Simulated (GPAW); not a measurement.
# Cu2O (Cuprite) (Pn-3m) in GPAW: further runs

Aim: see how the results for Cu2O (Cuprite) move with the level of theory and the settings. Levels: RPBE, revPBE. Tasks: band structure.

Program: GPAW 26.7.0. These are calculated values, not measurements. Logs are shortened: lines on timing, memory, paths and dates and some standing lists are left out, and cuts for length are marked. The log counts tension as positive stress, the text compression.

**Experimental background.**

From “Importance of surface oxygen vacancies for ultrafast hot carrier relaxation and transport in Cu2O”, 2021, arxiv:2103.03167, for a bulk crystal of Cu2O: band gap 2.17 eV (direct).

How close the calculation comes is told below.

### Step 1. The structure

Symmetry: Pn-3m, No. 224, cubic system. Conventional cell: a = 4.260 Å, b = 4.260 Å, c = 4.260 Å, α = 90.00°, β = 90.00°, γ = 90.00°. Around Cu (site symmetry -3m) lie 2 O at 1.84 Å. Around O (site symmetry -43m) lie 4 Cu at 1.84 Å.

### Step 2. Band structure, RPBE

Contents of run.py:

```python
from ase.dft.bandgap import bandgap
from ase.io import read, write
from ase.units import Bohr, GPa
from gpaw import GPAW, PW
from gpaw.elf import elf_from_dft_calculation

atoms = read('Cu2O.xyz')

calc = GPAW(mode=PW(800),
            xc='RPBE',
            kpts={'size': (6, 6, 6), 'gamma': True},
            occupations={'name': 'fermi-dirac', 'width': 0.05},
            nbands=51,
            convergence={'density': 1e-05, 'energy': 1e-05},
            maxiter=150,
            txt='gpaw.txt')
atoms.calc = calc
energy = atoms.get_potential_energy()
forces = atoms.get_forces()
stress = atoms.get_stress()
calc.write('gs.gpw')
write('result.traj', atoms)
print(f'Energy: {energy:.6f} eV')
print('Forces (eV/A):')
print(forces.round(4))
print('Stress (GPa):', (stress / GPa).round(3))
print('Fermi level:', round(calc.get_fermi_level(), 4), 'eV')
print(f'Gap: {bandgap(calc)[0]:.4f} eV, direct: {bandgap(calc, direct=True)[0]:.4f} eV')

# fields on the real-space grid
write('density.cube', atoms, data=calc.get_pseudo_density() * Bohr**3)
write('potential.cube', atoms, data=calc.get_electrostatic_potential())
write('elf.cube', atoms, data=elf_from_dft_calculation(calc).data)

path = atoms.cell.bandpath('GXMGRX,MR', npoints=100, eps=1e-4)
bs_calc = calc.fixed_density(kpts=path, symmetry='off', nbands=72,
                             convergence={'bands': 'CBM+6.0', 'eigenstates': 1e-6}, txt='bands.txt')
bs = bs_calc.band_structure()
bs.write('bs.json')
print(f'Gap on the path: {bandgap(bs_calc)[0]:.4f} eV')
```

Contents of Cu2O.xyz:

```xyz
6
Lattice="4.2600000000 0.0000000000 0.0000000000 0.0000000000 4.2600000000 0.0000000000 0.0000000000 0.0000000000 4.2600000000" Properties=species:S:1:pos:R:3 pbc="T T T"
Cu     3.1950000000      1.0650000000      3.1950000000
Cu     3.1950000000      3.1950000000      1.0650000000
Cu     1.0650000000      3.1950000000      3.1950000000
Cu     1.0650000000      1.0650000000      1.0650000000
O      2.1300000000      2.1300000000      2.1300000000
O      0.0000000000      0.0000000000      0.0000000000
```

Potentials or basis: the program's PAW data sets (release 1.2.1) made for this functional, pw.

Started as:

```console
$ OMP_NUM_THREADS=1 python run.py
```

gpaw.txt:

```text
__  _  _
 | _ |_)|_||  |
 |__||  | ||/\| - 26.7.0

Input parameters:
  mode=PW(ecut=800.0),
  convergence={'density': 1e-05, 'energy': 1e-05},
  kpts=MonkhorstPack(size=(6, 6, 6), gamma=True),
  maxiter=150,
  nbands=51,
  occupations=Occupations(name='fermi-dirac', width=0.05),
  xc=XC(name='RPBE')

Diagonalizing LCAO Hamiltonian
Converting LCAO to pw mode
    .---------.
   /|         |
  / | Cu      |
 *  |         |
 |  |  O CuCu |
 |  .---------.
 | /Cu       /
 |/         /
 O---------*

Atoms  # Å, Bohr magnetons
|   | symbol |        x |        y |        z |    initial magnetic moments |
|---|--------|----------|----------|----------|-----------------------------|
| 0 |     Cu | 3.195000 | 1.065000 | 3.195000 | ( 0.0000,  0.0000,  0.0000) |
| 1 |     Cu | 3.195000 | 3.195000 | 1.065000 | ( 0.0000,  0.0000,  0.0000) |
| 2 |     Cu | 1.065000 | 3.195000 | 3.195000 | ( 0.0000,  0.0000,  0.0000) |
| 3 |     Cu | 1.065000 | 1.065000 | 1.065000 | ( 0.0000,  0.0000,  0.0000) |
| 4 |      O | 2.130000 | 2.130000 | 2.130000 | ( 0.0000,  0.0000,  0.0000) |
| 5 |      O | 0.000000 | 0.000000 | 0.000000 | ( 0.0000,  0.0000,  0.0000) |

Unit cell  # Å
| periodic |        x |        y |        z |  lengths |    angles |
|----------|----------|----------|----------|----------|-----------|
|      yes | 4.260000 | 0.000000 | 0.000000 | 4.260000 | 90.000000 |
|      yes | 0.000000 | 4.260000 | 0.000000 | 4.260000 | 90.000000 |
|      yes | 0.000000 | 0.000000 | 4.260000 | 4.260000 | 90.000000 |

Number of symmetries: 24
Symmetry operations  # r_c * U_cc + t_c -> r_c
|    | kind |            matrix            |
|----|------|------------------------------|
|  0 |  E   |  1, 0, 0,  0, 1, 0,  0, 0, 1 |
|  1 |  σ   |  1, 0, 0,  0, 0, 1,  0, 1, 0 |
|  2 |  σ   |  1, 0, 0,  0, 0,-1,  0,-1, 0 |
|  3 |  C2  |  1, 0, 0,  0,-1, 0,  0, 0,-1 |
|  4 |  σ   |  0, 1, 0,  1, 0, 0,  0, 0, 1 |
|  5 |  C3  |  0, 1, 0,  0, 0, 1,  1, 0, 0 |
|  6 |  C3  |  0, 1, 0,  0, 0,-1, -1, 0, 0 |
|  7 |  S4  |  0, 1, 0, -1, 0, 0,  0, 0,-1 |
|  8 |  C3  |  0, 0, 1,  1, 0, 0,  0, 1, 0 |
|  9 |  σ   |  0, 0, 1,  0, 1, 0,  1, 0, 0 |
| 10 |  S4  |  0, 0, 1,  0,-1, 0, -1, 0, 0 |
| 11 |  C3  |  0, 0, 1, -1, 0, 0,  0,-1, 0 |
| 12 |  C3  |  0, 0,-1,  1, 0, 0,  0,-1, 0 |
| 13 |  σ   |  0, 0,-1,  0, 1, 0, -1, 0, 0 |
| 14 |  S4  |  0, 0,-1,  0,-1, 0,  1, 0, 0 |
| 15 |  C3  |  0, 0,-1, -1, 0, 0,  0, 1, 0 |
| 16 |  S4  |  0,-1, 0,  1, 0, 0,  0, 0,-1 |
| 17 |  C3  |  0,-1, 0,  0, 0, 1, -1, 0, 0 |
| 18 |  C3  |  0,-1, 0,  0, 0,-1,  1, 0, 0 |
| 19 |  σ   |  0,-1, 0, -1, 0, 0,  0, 0, 1 |
| 20 |  C2  | -1, 0, 0,  0, 1, 0,  0, 0,-1 |
| 21 |  S4  | -1, 0, 0,  0, 0, 1,  0,-1, 0 |
| 22 |  S4  | -1, 0, 0,  0, 0,-1,  0, 1, 0 |
| 23 |  C2  | -1, 0, 0,  0,-1, 0,  0, 0, 1 |

BZ-sampling:
  Number of BZ points: 216
  Number of IBZ points: 20

  Monkhorst-Pack size: [6, 6, 6]
  Monkhorst-Pack shift: [0.08333333333333333, 0.08333333333333333, 0.08333333333333333]

K-points  # in reciprocal-cell coordinates
|     |                                coordinates |     weight |
|-----|--------------------------------------------|------------|
|   0 | (  0.00000000,   0.00000000,   0.00000000) | 0.00462963 |
|   1 | (  0.16666667,   0.00000000,   0.00000000) | 0.02777778 |
|   2 | (  0.16666667,   0.16666667,   0.00000000) | 0.05555556 |
|   3 | (  0.16666667,   0.16666667,   0.16666667) | 0.03703704 |
|   4 | (  0.33333333,   0.00000000,   0.00000000) | 0.02777778 |
|   5 | (  0.33333333,   0.16666667,   0.00000000) | 0.11111111 |
|   6 | (  0.33333333,   0.16666667,   0.16666667) | 0.11111111 |
|   7 | (  0.33333333,   0.33333333,   0.00000000) | 0.05555556 |
|   8 | (  0.33333333,   0.33333333,   0.16666667) | 0.11111111 |
|   9 | (  0.33333333,   0.33333333,   0.33333333) | 0.03703704 |
| ... |                                            |            |
|  19 | (  0.50000000,   0.50000000,   0.50000000) | 0.00462963 |

Plane wave coefficients: 4012
Cutoff: 800.0 eV

Spin-components: 1 (collinear spins)
Bands:           51
Projectors:      34
Spin-degeneracy: 2
Datatype:        complex128

Parallelization:
  kpt:    1
  domain: 1
  band:   1

Density:
  Valence electrons: 56.0
  Components: 1
  Grid points: [28 28 28]
  Charge: 0.0  # |e|

Potential:
  Grid points: [28 28 28]

species:
  Cu:
    name:    Copper
    Z:       29.0
    valence: 11
    core:    18
    charge:  0.0  # [|e|]
    compensation charges:
      type: gauss
      rc: 0.33  # [Å]
      lmax: 2
    cutoffs:
      filter: 2.06  # [Å]
      core: 2.43  # [Å]
    projectors
    | kind |    occ | energy [eV] | rcut [Å] |
    |------|--------|-------------|----------|
    |   4s |  1.000 |      -4.495 |    1.164 |
    |   4p |  0.000 |      -0.718 |    1.164 |
    |   3d | 10.000 |      -4.953 |    1.058 |
    |    s |        |      22.716 |    1.164 |
    |    p |        |      26.494 |    1.164 |
    |    d |        |      22.259 |    1.058 |

    Using partial waves for Cu as LCAO basis

  O:
    name:    Oxygen
    Z:       8.0
    valence: 6
    core:    2
    charge:  0.0  # [|e|]
    compensation charges:
      type: gauss
      rc: 0.21  # [Å]
      lmax: 2
    cutoffs:
      filter: 1.17  # [Å]
      core: 0.83  # [Å]
    projectors
    | kind |    occ | energy [eV] | rcut [Å] |
    |------|--------|-------------|----------|
    |   2s |  2.000 |     -24.041 |    0.688 |
    |   2p |  4.000 |      -8.984 |    0.598 |
    |    s |        |       3.170 |    0.688 |
    |    p |        |      18.228 |    0.598 |
    |    d |        |       0.000 |    0.619 |

    Using partial waves for O as LCAO basis

Reference energy: -184194.475810  # eV

eigensolver:
  PPCG
  Converge bands: occupied
  niter=2

density mixing:
  MSR1-Mixer
  Pratt-step length: 0.05
  Maximum mixing coefficient: 0.75
  Old densities: 10
  SVD Regularization: 0.005
  Good broyden scale: 1.0
  Trust region scale: 1.0
  Backstep threshold: 4.0
  History deletion threshold: 6.0
  Fourier metric: weight=20.0, sigma=0.015

occupation numbers:
  Fermi-Dirac:
    width: 0.0500  # eV

poisson solver:
  ecut: 6400.0  # eV

xc functional:
  name: RPBE with 2 nearest neighbor stencil

convergence criteria:
- Maximum integral of absolute [dens]ity change: 1e-05 electrons / valence electron
- Maximum [total energy] change in last 3 cyles: 1e-05 eV / valence electron
- Maximum integral of absolute [eigenst]ate change: 4e-08 eV^2 / valence electron
maximum number of iterations: 150

SCF iterations
|iter     | |      energy | eigst |  dens |
|---------|-|-------------|-------|-------|
|iter:   1| |  -30.656368 | +0.39 |       |
|iter:   2| |  -28.320444 | -1.55 | -0.98 |
|iter:   3| |  -24.773683 | -1.16 | -1.08 |
|iter:   4| |  -24.721251 | -2.98 | -1.70 |
|iter:   5| |  -24.703909 | -3.44 | -1.88 |
|iter:   6| |  -24.703557 | -4.18 | -2.38 |
|iter:   7| |  -24.703627c| -5.63 | -3.09 |
|iter:   8| |  -24.703645c| -6.07 | -3.62 |
|iter:   9| |  -24.703645c| -6.76 | -4.21 |
|iter:  10| |  -24.703645c| -7.43c| -4.42 |
|iter:  11| |  -24.703645c| -7.48c| -4.80 |
|iter:  12| |  -24.703645c| -8.29c| -5.80c|

Converged in 12 steps
Energy contributions relative to reference atoms: (reference = -184194.475810)

Energy contributions:
  Kinetic:          -5.226443
  Coulomb:          -4.005265
  Zero:              0.772661
  External:          0.000000
  Xc:              -16.244561
  Entropy:          -0.000074
  Spinorbit:         0.000000
  ----------------------------
  Free energy:     -24.703682
  Extrapolated:    -24.703645

dipole moment: (-11.955338, -11.955338, -11.955338)  # |e|*Ang

Fermi level: 5.845
Eigenvalues  # (at kpt = [0.000, 0.000, 0.000])
| band index |      eig [eV] | occ [0-2] |
|------------|---------------|-----------|
|          0 |       -14.688 |     2.000 |
|        ... |               |           |
|         20 |         3.751 |     2.000 |
|         21 |         3.751 |     2.000 |
|         22 |         3.937 |     2.000 |
|         23 |         3.937 |     2.000 |
|         24 |         3.937 |     2.000 |
|         25 |         5.522 |     1.997 |
[... 8 lines left out ...]
|         34 |        14.876 |     0.000 |
|         35 |        14.876 |     0.000 |
|        ... |               |           |
|         50 |        28.859 |     0.000 |

Gap: 0.550 eV
Transition (v -> c):
  (s=0, k=0, n=27, [0.00, 0.00, 0.00]) -> (s=0, k=0, n=28, [0.00, 0.00, 0.00])
No difference between direct/indirect transitions

Forces  # eV/Ang
|        x |        y |        z |
|----------|----------|----------|
| -0.00001 |  0.00001 | -0.00001 |  # Cu   0
| -0.00001 | -0.00001 |  0.00001 |  # Cu   1
|  0.00001 | -0.00001 | -0.00001 |  # Cu   2
|  0.00001 |  0.00001 |  0.00001 |  # Cu   3
|  0.00000 |  0.00000 |  0.00000 |  # O    4
|  0.00000 |  0.00000 |  0.00000 |  # O    5

Stress tensor  # eV/Ang^3
|         x |         y |         z |
|-----------|-----------|-----------|
| -0.063355 |  0.000000 |  0.000000 |
|  0.000000 | -0.063355 | -0.000000 |
|  0.000000 | -0.000000 | -0.063355 |

# Writing to gs.gpw (mode='')
```

Run time: 7.1 min. Hardware: 1 thread of Arm Neoverse V1, shared host; peak memory 0.87 GiB.

Results:

```
Free energy             : -24.7037 eV
Pressure                : 10.2 GPa
Band gap on the k mesh  : 0.55 eV, direct
Band gap along the path : 0.55 eV, direct
```

Levels at the corners of the path, in eV from the valence-band top:
| point | band 24 | band 25 | band 26 | band 27 | band 28 | band 29 | band 30 | band 31 | band 32 | band 33 |
| --- | --- | --- | --- | --- | --- | --- | --- | --- | --- | --- |
| Γ | -1.59 | -1.59 | 0.00 | 0.00 | 0.00 | 0.55 | 1.25 | 1.25 | 7.99 | 7.99 |
| X | -1.70 | -1.21 | -1.21 | -0.39 | -0.39 | 2.28 | 2.28 | 4.25 | 4.25 | 7.48 |
| M | -1.49 | -1.22 | -1.22 | -0.65 | -0.65 | 1.94 | 1.94 | 3.87 | 3.87 | 6.86 |
| Γ | -1.59 | -1.59 | 0.00 | 0.00 | 0.00 | 0.55 | 1.25 | 1.25 | 7.99 | 7.99 |
| R | -1.64 | -0.98 | -0.57 | -0.57 | -0.57 | 2.47 | 2.47 | 2.47 | 4.92 | 4.92 |
| X | -1.70 | -1.21 | -1.21 | -0.39 | -0.39 | 2.28 | 2.28 | 4.25 | 4.25 | 7.48 |
| M | -1.49 | -1.22 | -1.22 | -0.65 | -0.65 | 1.94 | 1.94 | 3.87 | 3.87 | 6.86 |
| R | -1.64 | -0.98 | -0.57 | -0.57 | -0.57 | 2.47 | 2.47 | 2.47 | 4.92 | 4.92 |

Caveat: with these Cu and Au data sets, volumes or pressures lay over 1.5 % or 2 GPa off other programs in two to four cells of ten.

[end of part 1 of 2]
